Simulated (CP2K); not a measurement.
# CuI (Marshite) (F-43m) in CP2K: further runs, part 2 of 2

CP2K 2026.2. Earlier steps stand in the parts before.

### Step 4. Band structure, PBE

cui_bands.inp reads:

```
&GLOBAL
  PROJECT cui_bands
  RUN_TYPE ENERGY_FORCE
  PRINT_LEVEL LOW
&END GLOBAL
&FORCE_EVAL
  METHOD QS
  STRESS_TENSOR ANALYTICAL
  &DFT
    BASIS_SET_FILE_NAME BASIS_MOLOPT
    POTENTIAL_FILE_NAME GTH_POTENTIALS
    &MGRID
      CUTOFF 450
      REL_CUTOFF 60
      NGRIDS 4
    &END MGRID
    &QS
      METHOD GPW
      EPS_DEFAULT 1.0E-10
    &END QS
    &KPOINTS
      SCHEME MONKHORST-PACK 8 8 8
      GAMMA_CENTERED T
      SYMMETRY T
      SYMMETRY_BACKEND SPGLIB
    &END KPOINTS
    &SCF
      SCF_GUESS ATOMIC
      EPS_SCF 1.0E-6
      MAX_SCF 100
      ADDED_MOS 13
      CHOLESKY OFF
      EPS_EIGVAL 1.0E-7
      &DIAGONALIZATION ON
        ALGORITHM STANDARD
      &END DIAGONALIZATION
      &MIXING ON
        METHOD BROYDEN_MIXING
        ALPHA 0.4
        BETA 1.5
        NBUFFER 8
      &END MIXING
      &SMEAR ON
        METHOD FERMI_DIRAC
        ELECTRONIC_TEMPERATURE [K] 580.226
      &END SMEAR
    &END SCF
    &XC
      &XC_FUNCTIONAL PBE
      &END XC_FUNCTIONAL
    &END XC
    &PRINT
      &KPOINTS ON
      &END KPOINTS
      &MULLIKEN ON
      &END MULLIKEN
      &MO ON
        ENERGIES T
        OCCUPATION_NUMBERS T
        &EACH
          QS_SCF 0
        &END EACH
        ADD_LAST NUMERIC
      &END MO
      &BAND_STRUCTURE
        FILE_NAME bands.bs
        ADDED_MOS 6
        &KPOINT_SET
          UNITS B_VECTOR
          NPOINTS 6
          SPECIAL_POINT GAMMA 0.00000000 0.00000000 0.00000000
          SPECIAL_POINT X 0.50000000 0.00000000 0.50000000
          SPECIAL_POINT W 0.50000000 0.25000000 0.75000000
          SPECIAL_POINT K 0.37500000 0.37500000 0.75000000
          SPECIAL_POINT GAMMA 0.00000000 0.00000000 0.00000000
          SPECIAL_POINT L 0.50000000 0.50000000 0.50000000
          SPECIAL_POINT U 0.62500000 0.25000000 0.62500000
          SPECIAL_POINT W 0.50000000 0.25000000 0.75000000
          SPECIAL_POINT L 0.50000000 0.50000000 0.50000000
          SPECIAL_POINT K 0.37500000 0.37500000 0.75000000
        &END KPOINT_SET
        &KPOINT_SET
          UNITS B_VECTOR
          NPOINTS 6
          SPECIAL_POINT U 0.62500000 0.25000000 0.62500000
          SPECIAL_POINT X 0.50000000 0.00000000 0.50000000
        &END KPOINT_SET
      &END BAND_STRUCTURE
    &END PRINT
  &END DFT
  &SUBSYS
    &CELL
      A 4.2871884143 0.0000000000 0.0000000000
      B 2.1435942072 3.7128140776 0.0000000000
      C 2.1435942072 1.2376046925 3.5004746821
      PERIODIC XYZ
    &END CELL
    &COORD
      SCALED
      I   0.0000000000 0.0000000000 0.0000000000
      Cu  0.7500000000 0.7500000000 0.7500000000
    &END COORD
    &KIND I
      BASIS_SET DZVP-MOLOPT-SR-GTH-q7
      POTENTIAL GTH-PBE-q7
    &END KIND
    &KIND Cu
      BASIS_SET DZVP-MOLOPT-SR-GTH-q11
      POTENTIAL GTH-PBE-q11
    &END KIND
    &PRINT
      &ATOMIC_COORDINATES ON
      &END ATOMIC_COORDINATES
      &CELL ON
      &END CELL
      &SYMMETRY ON
      &END SYMMETRY
    &END PRINT
  &END SUBSYS
  &PRINT
    &FORCES ON
    &END FORCES
    &STRESS_TENSOR ON
    &END STRESS_TENSOR
  &END PRINT
&END FORCE_EVAL
```

Started as:

```console
$ OMP_NUM_THREADS=1 cp2k.psmp -i cui_bands.inp -o cui_bands.out
```

Results (log left out):

- Free energy: -1621.9059 eV
- Pressure: 1.8 GPa
- Band gap on the k mesh: 1.17 eV, direct
- Band gap along the path: 1.17 eV, direct
- Mulliken charges: I +0.20; Cu -0.20 e

Levels at the corners of the path, in eV from the valence-band top:
| point | band 5 | band 6 | band 7 | band 8 | band 9 | band 10 | band 11 | band 12 | band 13 | band 14 |
| --- | --- | --- | --- | --- | --- | --- | --- | --- | --- | --- |
| Γ | -1.81 | -1.81 | 0.00 | 0.00 | 0.00 | 1.17 | 5.12 | 5.12 | 5.12 | 10.63 |
| X | -1.84 | -1.76 | -1.70 | -1.46 | -1.46 | 2.82 | 3.20 | 9.67 | 10.40 | 10.40 |
| W | -1.87 | -1.87 | -1.71 | -1.55 | -1.21 | 4.85 | 4.89 | 6.66 | 6.97 | 11.05 |
| K | -1.94 | -1.77 | -1.67 | -1.46 | -1.21 | 3.32 | 4.94 | 8.07 | 8.50 | 9.19 |
| Γ | -1.81 | -1.81 | 0.00 | 0.00 | 0.00 | 1.17 | 5.12 | 5.12 | 5.12 | 10.63 |
| L | -1.77 | -1.77 | -1.72 | -0.70 | -0.70 | 2.38 | 5.76 | 5.76 | 8.19 | 11.69 |
| U | -1.94 | -1.77 | -1.67 | -1.46 | -1.21 | 3.32 | 4.94 | 8.07 | 8.50 | 9.19 |
| W | -1.87 | -1.87 | -1.71 | -1.55 | -1.21 | 4.85 | 4.89 | 6.66 | 6.97 | 11.05 |
| L | -1.77 | -1.77 | -1.72 | -0.70 | -0.70 | 2.38 | 5.76 | 5.76 | 8.19 | 11.69 |
| K | -1.94 | -1.77 | -1.67 | -1.46 | -1.21 | 3.32 | 4.94 | 8.07 | 8.50 | 9.19 |
| U | -1.94 | -1.77 | -1.67 | -1.46 | -1.21 | 3.32 | 4.94 | 8.07 | 8.50 | 9.19 |
| X | -1.84 | -1.76 | -1.70 | -1.46 | -1.46 | 2.82 | 3.20 | 9.67 | 10.40 | 10.40 |

Caveat: Mulliken charges move with the basis; spin-orbit coupling is left out, which moves the levels of the heavy elements; the basis of atomic orbitals isn't converged, which shifts pressures, moduli and gaps.

### Step 5. Band structure, PBE, spin-orbit coupling, no magnetisation

cui_bands.inp, as its differences from that of step 4:

```diff
@@ -10,3 +10,3 @@
     BASIS_SET_FILE_NAME BASIS_MOLOPT
-    POTENTIAL_FILE_NAME GTH_POTENTIALS
+    POTENTIAL_FILE_NAME GTH_SOC_POTENTIALS
     &MGRID
@@ -23,4 +23,2 @@
       GAMMA_CENTERED T
-      SYMMETRY T
-      SYMMETRY_BACKEND SPGLIB
     &END KPOINTS
@@ -64,28 +62,23 @@
       &END MO
-      &BAND_STRUCTURE
-        FILE_NAME bands.bs
-        ADDED_MOS 6
-        &KPOINT_SET
-          UNITS B_VECTOR
-          NPOINTS 6
-          SPECIAL_POINT GAMMA 0.00000000 0.00000000 0.00000000
-          SPECIAL_POINT X 0.50000000 0.00000000 0.50000000
-          SPECIAL_POINT W 0.50000000 0.25000000 0.75000000
-          SPECIAL_POINT K 0.37500000 0.37500000 0.75000000
-          SPECIAL_POINT GAMMA 0.00000000 0.00000000 0.00000000
-          SPECIAL_POINT L 0.50000000 0.50000000 0.50000000
-          SPECIAL_POINT U 0.62500000 0.25000000 0.62500000
-          SPECIAL_POINT W 0.50000000 0.25000000 0.75000000
-          SPECIAL_POINT L 0.50000000 0.50000000 0.50000000
-          SPECIAL_POINT K 0.37500000 0.37500000 0.75000000
-        &END KPOINT_SET
-        &KPOINT_SET
-          UNITS B_VECTOR
-          NPOINTS 6
-          SPECIAL_POINT U 0.62500000 0.25000000 0.62500000
-          SPECIAL_POINT X 0.50000000 0.00000000 0.50000000
-        &END KPOINT_SET
-      &END BAND_STRUCTURE
     &END PRINT
   &END DFT
+  &PROPERTIES
+    &BANDSTRUCTURE ON
+      &BANDSTRUCTURE_PATH
+        NPOINTS 6
+        SPECIAL_POINT GAMMA 0.00000000 0.00000000 0.00000000
+        SPECIAL_POINT X 0.50000000 0.00000000 0.50000000
+        SPECIAL_POINT W 0.50000000 0.25000000 0.75000000
+        SPECIAL_POINT K 0.37500000 0.37500000 0.75000000
+        SPECIAL_POINT GAMMA 0.00000000 0.00000000 0.00000000
+        SPECIAL_POINT L 0.50000000 0.50000000 0.50000000
+        SPECIAL_POINT U 0.62500000 0.25000000 0.62500000
+        SPECIAL_POINT W 0.50000000 0.25000000 0.75000000
+        SPECIAL_POINT L 0.50000000 0.50000000 0.50000000
+        SPECIAL_POINT K 0.37500000 0.37500000 0.75000000
+      &END BANDSTRUCTURE_PATH
+      &SOC ON
+      &END SOC
+    &END BANDSTRUCTURE
+  &END PROPERTIES
   &SUBSYS
```

Potentials or basis: GTH_SOC_POTENTIALS I GTH-PBE-q7, Cu GTH-PBE-q11; DZVP-MOLOPT-SR-GTH basis.

Started as:

```console
$ OMP_NUM_THREADS=1 cp2k.psmp -i cui_bands.inp -o cui_bands.out
```

The run converged. Its results:

```
Free energy             : -1621.9059 eV
Pressure                : 1.8 GPa
Band gap along the path : 1.01 eV, direct
Mulliken charges        : I +0.20; Cu -0.20 e
```

Caveat: Mulliken charges move with the basis; the basis of atomic orbitals isn't converged, which shifts pressures, moduli and gaps.

### Step 6. Band structure, HLE16

cui_bands.inp, as its differences from that of step 5:

```diff
@@ -10,3 +10,3 @@
     BASIS_SET_FILE_NAME BASIS_MOLOPT
-    POTENTIAL_FILE_NAME GTH_SOC_POTENTIALS
+    POTENTIAL_FILE_NAME GTH_POTENTIALS
     &MGRID
@@ -23,2 +23,4 @@
       GAMMA_CENTERED T
+      SYMMETRY T
+      SYMMETRY_BACKEND SPGLIB
     &END KPOINTS
@@ -46,3 +48,5 @@
     &XC
-      &XC_FUNCTIONAL PBE
+      &XC_FUNCTIONAL
+        &GGA_XC_HLE16
+        &END GGA_XC_HLE16
       &END XC_FUNCTIONAL
@@ -62,23 +66,28 @@
       &END MO
+      &BAND_STRUCTURE
+        FILE_NAME bands.bs
+        ADDED_MOS 6
+        &KPOINT_SET
+          UNITS B_VECTOR
+          NPOINTS 6
+          SPECIAL_POINT GAMMA 0.00000000 0.00000000 0.00000000
+          SPECIAL_POINT X 0.50000000 0.00000000 0.50000000
+          SPECIAL_POINT W 0.50000000 0.25000000 0.75000000
+          SPECIAL_POINT K 0.37500000 0.37500000 0.75000000
+          SPECIAL_POINT GAMMA 0.00000000 0.00000000 0.00000000
+          SPECIAL_POINT L 0.50000000 0.50000000 0.50000000
+          SPECIAL_POINT U 0.62500000 0.25000000 0.62500000
+          SPECIAL_POINT W 0.50000000 0.25000000 0.75000000
+          SPECIAL_POINT L 0.50000000 0.50000000 0.50000000
+          SPECIAL_POINT K 0.37500000 0.37500000 0.75000000
+        &END KPOINT_SET
+        &KPOINT_SET
+          UNITS B_VECTOR
+          NPOINTS 6
+          SPECIAL_POINT U 0.62500000 0.25000000 0.62500000
+          SPECIAL_POINT X 0.50000000 0.00000000 0.50000000
+        &END KPOINT_SET
+      &END BAND_STRUCTURE
     &END PRINT
   &END DFT
-  &PROPERTIES
-    &BANDSTRUCTURE ON
-      &BANDSTRUCTURE_PATH
-        NPOINTS 6
-        SPECIAL_POINT GAMMA 0.00000000 0.00000000 0.00000000
-        SPECIAL_POINT X 0.50000000 0.00000000 0.50000000
-        SPECIAL_POINT W 0.50000000 0.25000000 0.75000000
-        SPECIAL_POINT K 0.37500000 0.37500000 0.75000000
-        SPECIAL_POINT GAMMA 0.00000000 0.00000000 0.00000000
-        SPECIAL_POINT L 0.50000000 0.50000000 0.50000000
-        SPECIAL_POINT U 0.62500000 0.25000000 0.62500000
-        SPECIAL_POINT W 0.50000000 0.25000000 0.75000000
-        SPECIAL_POINT L 0.50000000 0.50000000 0.50000000
-        SPECIAL_POINT K 0.37500000 0.37500000 0.75000000
-      &END BANDSTRUCTURE_PATH
-      &SOC ON
-      &END SOC
-    &END BANDSTRUCTURE
-  &END PROPERTIES
   &SUBSYS
```

Potentials or basis: GTH_POTENTIALS I GTH-PBE-q7, Cu GTH-PBE-q11; DZVP-MOLOPT-SR-GTH basis.

Started as:

```console
$ OMP_NUM_THREADS=1 cp2k.psmp -i cui_bands.inp -o cui_bands.out
```

Results (log left out):

```yaml
Free_energy: -1683.1309 eV
Pressure: -0.2 GPa
Band_gap_on_the_k_mesh: 2.96 eV, direct
Band_gap_along_the_path: 2.96 eV, direct
Mulliken_charges: I -0.01; Cu +0.01 e
```

Levels at the corners of the path, in eV from the valence-band top:
```
point  band 5  band 6  band 7  band 8  band 9  band 10  band 11  band 12  band 13  band 14
    Γ   -1.96   -1.96    0.00    0.00    0.00     2.96     6.34     6.34     6.34    11.33
    X   -1.88   -1.87   -1.81   -1.45   -1.45     4.34     4.62    11.31    11.48    11.48
    W   -2.01   -1.86   -1.73   -1.73   -1.27     5.69     6.47     8.06     8.46    12.48
    K   -2.00   -1.93   -1.77   -1.51   -1.19     4.71     6.22     9.56     9.58    10.64
    Γ   -1.96   -1.96    0.00    0.00    0.00     2.96     6.34     6.34     6.34    11.33
    L   -1.93   -1.93   -1.85   -0.63   -0.63     3.77     6.96     6.96     9.99    12.94
    U   -2.00   -1.93   -1.77   -1.51   -1.19     4.71     6.22     9.56     9.58    10.64
    W   -2.01   -1.86   -1.73   -1.73   -1.27     5.69     6.47     8.06     8.46    12.48
    L   -1.93   -1.93   -1.85   -0.63   -0.63     3.77     6.96     6.96     9.99    12.94
    K   -2.00   -1.93   -1.77   -1.51   -1.19     4.71     6.22     9.56     9.58    10.64
    U   -2.00   -1.93   -1.77   -1.51   -1.19     4.71     6.22     9.56     9.58    10.64
    X   -1.88   -1.87   -1.81   -1.45   -1.45     4.34     4.62    11.31    11.48    11.48
```

Caveat: Mulliken charges move with the basis; the potentials were made for a functional far from this one; the potentials were made for another functional, which shifts forces and pressure; spin-orbit coupling is left out, which moves the levels of the heavy elements; the basis of atomic orbitals isn't converged, which shifts pressures, moduli and gaps.

### Step 7. Band structure, HLE16, spin-orbit coupling, no magnetisation

cui_bands.inp, as its differences from that of step 6:

```diff
@@ -10,3 +10,3 @@
     BASIS_SET_FILE_NAME BASIS_MOLOPT
-    POTENTIAL_FILE_NAME GTH_POTENTIALS
+    POTENTIAL_FILE_NAME GTH_SOC_POTENTIALS
     &MGRID
@@ -23,4 +23,2 @@
       GAMMA_CENTERED T
-      SYMMETRY T
-      SYMMETRY_BACKEND SPGLIB
     &END KPOINTS
@@ -66,28 +64,23 @@
       &END MO
-      &BAND_STRUCTURE
-        FILE_NAME bands.bs
-        ADDED_MOS 6
-        &KPOINT_SET
-          UNITS B_VECTOR
-          NPOINTS 6
-          SPECIAL_POINT GAMMA 0.00000000 0.00000000 0.00000000
-          SPECIAL_POINT X 0.50000000 0.00000000 0.50000000
-          SPECIAL_POINT W 0.50000000 0.25000000 0.75000000
-          SPECIAL_POINT K 0.37500000 0.37500000 0.75000000
-          SPECIAL_POINT GAMMA 0.00000000 0.00000000 0.00000000
-          SPECIAL_POINT L 0.50000000 0.50000000 0.50000000
-          SPECIAL_POINT U 0.62500000 0.25000000 0.62500000
-          SPECIAL_POINT W 0.50000000 0.25000000 0.75000000
-          SPECIAL_POINT L 0.50000000 0.50000000 0.50000000
-          SPECIAL_POINT K 0.37500000 0.37500000 0.75000000
-        &END KPOINT_SET
-        &KPOINT_SET
-          UNITS B_VECTOR
-          NPOINTS 6
-          SPECIAL_POINT U 0.62500000 0.25000000 0.62500000
-          SPECIAL_POINT X 0.50000000 0.00000000 0.50000000
-        &END KPOINT_SET
-      &END BAND_STRUCTURE
     &END PRINT
   &END DFT
+  &PROPERTIES
+    &BANDSTRUCTURE ON
+      &BANDSTRUCTURE_PATH
+        NPOINTS 6
+        SPECIAL_POINT GAMMA 0.00000000 0.00000000 0.00000000
+        SPECIAL_POINT X 0.50000000 0.00000000 0.50000000
+        SPECIAL_POINT W 0.50000000 0.25000000 0.75000000
+        SPECIAL_POINT K 0.37500000 0.37500000 0.75000000
+        SPECIAL_POINT GAMMA 0.00000000 0.00000000 0.00000000
+        SPECIAL_POINT L 0.50000000 0.50000000 0.50000000
+        SPECIAL_POINT U 0.62500000 0.25000000 0.62500000
+        SPECIAL_POINT W 0.50000000 0.25000000 0.75000000
+        SPECIAL_POINT L 0.50000000 0.50000000 0.50000000
+        SPECIAL_POINT K 0.37500000 0.37500000 0.75000000
+      &END BANDSTRUCTURE_PATH
+      &SOC ON
+      &END SOC
+    &END BANDSTRUCTURE
+  &END PROPERTIES
   &SUBSYS
```

Potentials or basis: GTH_SOC_POTENTIALS I GTH-PBE-q7, Cu GTH-PBE-q11; DZVP-MOLOPT-SR-GTH basis.

Started as:

```console
$ OMP_NUM_THREADS=1 cp2k.psmp -i cui_bands.inp -o cui_bands.out
```

The run converged. Its results:

| Property | Result |
| --- | --- |
| Free energy | -1683.1309 eV |
| Pressure | -0.2 GPa |
| Band gap along the path | 2.76 eV, direct |
| Mulliken charges | I -0.01; Cu +0.01 e |

Caveat: Mulliken charges move with the basis; the potentials were made for a functional far from this one; the potentials were made for another functional, which shifts forces and pressure; the basis of atomic orbitals isn't converged, which shifts pressures, moduli and gaps.

### Step 8. Summary

```tsv
task	level	potentials or basis	spin	U	k mesh	k points reduced by the point group	PLUS_U_METHOD	shape of the broadening	PDOS by m	broadening of the DOS (eV)	gap on the mesh (eV)	pressure (GPa)
projected density of states	PBE+U	GTH_POTENTIALS I GTH-PBE-q7, Cu GTH-PBE-q11; DZVP-MOLOPT-SR-GTH basis	off	Cu d U = 6.0 eV	6 × 6 × 6	yes	MULLIKEN	LORENTZIAN	yes	0.1 eV	2.70	-
projected density of states	PBE+U	GTH_POTENTIALS I GTH-PBE-q7, Cu GTH-PBE-q11; DZVP-MOLOPT-SR-GTH basis	off	Cu d U = 8.0 eV	6 × 6 × 6	yes	MULLIKEN	LORENTZIAN	yes	0.1 eV	2.95	-
band structure	PBE	GTH_POTENTIALS I GTH-PBE-q7, Cu GTH-PBE-q11; DZVP-MOLOPT-SR-GTH basis	off	-	8 × 8 × 8	yes	-	-	-	-	1.17	1.8
band structure	PBE	GTH_SOC_POTENTIALS I GTH-PBE-q7, Cu GTH-PBE-q11; DZVP-MOLOPT-SR-GTH basis	SOC, no magnetisation	-	8 × 8 × 8	-	-	-	-	-	-	1.8
band structure	HLE16	GTH_POTENTIALS I GTH-PBE-q7, Cu GTH-PBE-q11; DZVP-MOLOPT-SR-GTH basis	off	-	8 × 8 × 8	yes	-	-	-	-	2.96	-0.2
band structure	HLE16	GTH_SOC_POTENTIALS I GTH-PBE-q7, Cu GTH-PBE-q11; DZVP-MOLOPT-SR-GTH basis	SOC, no magnetisation	-	8 × 8 × 8	-	-	-	-	-	-	-0.2
```

Alike in all rows: cell as given; smearing fermi-dirac 0.05 eV.

Caveats: the basis of atomic orbitals isn't converged, which shifts pressures, moduli and gaps; spin-orbit coupling is left out, which moves the levels of the heavy elements (some runs); the U term came out negative, which shows unphysical Mulliken occupations (some runs); this program's U acts on Mulliken populations of all basis functions of the shell, so it isn't the U of plane-wave codes (some runs); energies scatter by some meV and the pressure isn't listed (some runs); the potentials were made for a functional far from this one (some runs); the potentials were made for another functional, which shifts forces and pressure (some runs).

Absolute energies hang on the potentials; compare differences alone.
